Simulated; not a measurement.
# MgGeP2: the effect of functional

MgGeP2:

```
Ge P Mg
1.0
    -2.87964    2.87964    5.31203
     2.87964   -2.87964    5.31203
     2.87964    2.87964   -5.31203
Ge P Mg
2 4 2
Direct
  0.75000 0.25000 0.50000
  0.00000 0.00000 0.00000
  0.65544 0.12500 0.03044
  0.09456 0.62500 0.96956
  0.37500 0.34456 0.46956
  0.87500 0.90544 0.53044
  0.25000 0.75000 0.50000
  0.50000 0.50000 0.00000
```

The cell comes from a database or a generator and needn't be the stable form of this composition.

Alike in all runs:

| Property | Result |
| --- | --- |
| Program | unnamed code |
| Task | band structure |
| Potentials or basis | built-in PAW |
| Cutoff | 420 eV (not typed: the program's choice for these potentials) |
| k mesh | 5 × 5 × 5 |
| Occupations | fermi-dirac, width 0.05 eV |
| Spin | no spin polarisation |

Question: One run gave: gap on the mesh 1.55 eV; pressure 3.1 GPa; largest force 0.16 eV/Å. Which functional did it use?
A. LDA
B. BLYP
C. revPBE
D. RPBE
E. PBEsol

Answer: C.

```csv
functional,gap on the mesh (eV),pressure (GPa),largest force (eV/Å)
LDA,1.33,-1.9,0.02
PBEsol,1.35,-0.2,0.03
RPBE,1.58,3.5,0.18
revPBE,1.55,3.1,0.16
BLYP,1.63,4.5,0.40
```

Caveats: the PAW data sets come from PBE, with cores solved anew for the run's functional, which leaves a small shift of forces and pressure.

Runs at the PBE level aren't shown here.

Wall times with 8 atoms in the input: RPBE band structure, 6.5 s; PBEsol band structure, 6.8 s; BLYP band structure, 6.8 s; revPBE band structure, 12 s; LDA band structure, 12 s. They ran on 4 threads of Intel Xeon Platinum 8559C (Emerald Rapids). The times give a sense of scale, and aren't a controlled comparison. The hosts were shared, so the times are rough. The program was a development build.
